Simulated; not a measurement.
LiNbO2: field gradients at two levels of theory

Cell: a measured structure from the Crystallography Open Database (COD), its atoms then relaxed with PBE in this cell.

Space group P6_3/mmc (No. 194); a = 2.9210, c = 10.4590 Å, γ = 120.00°.

| site | Wyckoff | site symmetry | x | y | z |
| --- | --- | --- | --- | --- | --- |
| Li | 2a | -3m. | 0.0000 | 0.0000 | 0.0000 |
| Nb | 2d | -6m2 | 0.3333 | 0.6667 | 0.7500 |
| O | 4f | 3m. | 0.3333 | 0.6667 | 0.1233 |

One atom of each set is listed.

First run. Method: Kohn–Sham DFT, PBE, plane waves and PAW, scalar-relativistic, collinear spin, 420 eV cutoff, Γ-centred 12×12×3 k-points, Fermi–Dirac smearing 0.02 eV. Start moments as typed (μB): 2 on each Nb, none on the rest.

```
site  V_zz (10²¹ V/m²)     η
  Li             0.024  0.00
  Nb              4.26  0.00
   O             -1.80  0.00
```

Second run. The same atoms and settings, except that spin–orbit coupling is included (fully relativistic PAW files).

(1) What does the second run give?

## Answers

(1) 

```tsv
site	V_zz	η	change of V_zz
Li	0.024	0.00	0.00
Nb	4.28	0.00	+0.02
O	-1.80	0.00	0.00
```

No V_zz moves by more than 0.02.

For the first run: The start moments die out, and the run ends without spin.

Time and hardware: of two timed runs behind this (inputs of 8 atoms), the shorter needed 24 s of wall time and the longer 92 s, on one thread of Intel Xeon Platinum 8488C (Sapphire Rapids). Launch command: `dft run input.yaml --threads 1 --pin off --max-ram 3072MiB --backend cpu --events-out ev --progress --plain --runs-dir out`. The hosts were shared with other jobs. The program was a development build.
